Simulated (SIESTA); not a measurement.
Crystal: TiAs.

```xyz
4
Lattice="3.6802 0.0000 0.0000 -1.8401 3.1871 0.0000 0.0000 0.0000 6.0237" Properties=species:S:1:pos:R:3 pbc="T T T"
As    0.0000    2.1248    1.5059
As    1.8401    1.0624    4.5178
Ti    0.0000    0.0000    0.0000
Ti    0.0000    0.0000    3.0118
```

The cell is a database's computed one.

| Quantity | Value |
| --- | --- |
| Program | SIESTA 5.4.2 |
| Task | single point |
| Functional | PBE |
| Potentials or basis | PseudoDojo 0.4 standard (PBE files) |
| Basis | DZP (energy shift 0.002 Ry) |
| Grid cutoff | 800 Ry |
| Energy shift | 0.002 Ry |
| k mesh | 8 × 8 × 5 |
| Occupations | fermi-dirac, width 0.05 eV |
| Spin | no spin polarisation |

On this cell: pressure 4.1 GPa; largest force under 0.003 eV/Å; band gap on the k mesh none (metal or under the smearing width).

The same run follows on a disturbed copy (atoms moved at random, drawn with an rms of 0.05 Å):

```
As Ti
1.0
     3.68019    0.00000    0.00000
    -1.84009    3.18714    0.00000
     0.00000    0.00000    6.02367
As Ti
2 2
Cartesian
  0.0400 2.1339 1.4846
  1.8641 1.1089 4.5370
  -0.0194 -0.0221 -0.0149
  0.0015 0.0215 2.9072
```

Q: What does the disturbed cell give?

A: The energy (extrapolated to zero smearing) moves by +22.1 meV/atom; pressure 4.7 GPa; largest force 1.060 eV/Å; band gap on the k mesh none (metal or under the smearing width).

Forces on the atoms (eV/Å):
```
As  -0.474 -0.054 -0.188
As  -0.203 -0.431 -0.703
Ti   0.445  0.506 -0.143
Ti   0.232 -0.020  1.034
```

Stress tensor (GPa, compression positive):
```
3.52 0.55 0.07
0.55 4.83 0.17
0.07 0.17 5.79
```

Caveats: semicore shells carry a single zeta, which can move pressures by several GPa and volumes by a few percent; the basis of atomic orbitals isn't converged, which shifts pressures, moduli and gaps.

Run times: of two timed runs behind this (PBE single point; inputs of 4 atoms), the shorter took 2.2 min of wall time and the longer 2.3 min, on one thread of Arm Neoverse V2. Launch command of the longer: `siesta < TiAs.fdf > TiAs.out 2>&1`. The hosts were shared with other jobs, which can slow a run.
